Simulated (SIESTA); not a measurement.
**GaP under changes of volume**

One of the cells (20.236 Å³/atom); the others are scaled copies at fixed shape and fractional positions:

```
CELL_PARAMETERS angstrom
3.84172 0.00000 0.00000
-1.92086 3.32703 0.00000
0.00000 0.00000 6.33293
ATOMIC_POSITIONS crystal
Ga 0.33333 0.66667 0.00005
Ga 0.66667 0.33333 0.50005
P 0.33333 0.66667 0.37395
P 0.66667 0.33333 0.87395
```

Measurements of this composition are mostly on another form, of space group No. 216.

| Property | Result |
| --- | --- |
| Program | SIESTA 5.4.2 |
| Functional | LDA |
| Potentials or basis | PseudoDojo 0.4 standard (LDA files) |
| Basis | DZP (energy shift 0.003 Ry; two zetas on semicore shells) |
| Grid cutoff | 800 Ry |
| Energy shift | 0.003 Ry |
| k mesh | 8 × 8 × 4 |
| Occupations | fermi-dirac, width 0.05 eV |
| Spin | no spin polarisation |

| volume (Å³/atom) | energy over the lowest point (meV/atom) | pressure (GPa) | gap on the mesh (eV) | largest force (eV/Å) |
| --- | --- | --- | --- | --- |
| 19.022 | ? | ? | ? | ? |
| 19.427 | 0.89 | 1.3 | 1.31 | 0.015 |
| 19.831 | 0.00 | -0.6 | 1.25 | 0.007 |
| 20.236 | 3.58 | -2.2 | 1.20 | 0.000 |
| 20.641 | 11.18 | -3.7 | 1.15 | 0.006 |
| 21.046 | 22.39 | -5.1 | 1.10 | 0.013 |
| 21.450 | 36.84 | -6.3 | 1.05 | 0.018 |

What does the run at 19.022 Å³/atom give?

Energy over the lowest point 6.79 meV/atom; pressure 3.4 GPa; gap on the mesh 1.28 eV; largest force 0.024 eV/Å.

Worked out: A Birch-Murnaghan fit of order 3 (a polynomial in V^(-2/3)) to the other rows has its minimum at 19.70 Å³/atom with B0 = V·E''(V) = 89 GPa and B' = 4.1 at fixed shape and positions, which overstates the stiffness. It gives 6.73 meV/atom at 19.022 Å³/atom, against the run's 6.79, and -dE/dV = 3.4 GPa, against 3.4. A straight line through the other rows of the gap, of slope -2.6 eV per unit of ln V, extrapolates to 1.36 eV, against the run's 1.28.

Energies are extrapolated to zero smearing.

Caveats: the basis of atomic orbitals isn't converged, which shifts pressures, moduli and gaps.

A mesh can miss the band edges. Spin-orbit coupling on Ga is left out.

Run times: 7 timed runs behind this (LDA single point; inputs of 4 atoms) took 2.2 to 2.5 min of wall time each (median 2.3 min), on one thread of Arm Neoverse V1. Launch command of the longest: `siesta < GaP.fdf > GaP.out 2>&1`. The hosts were shared with other jobs, which can slow a run.
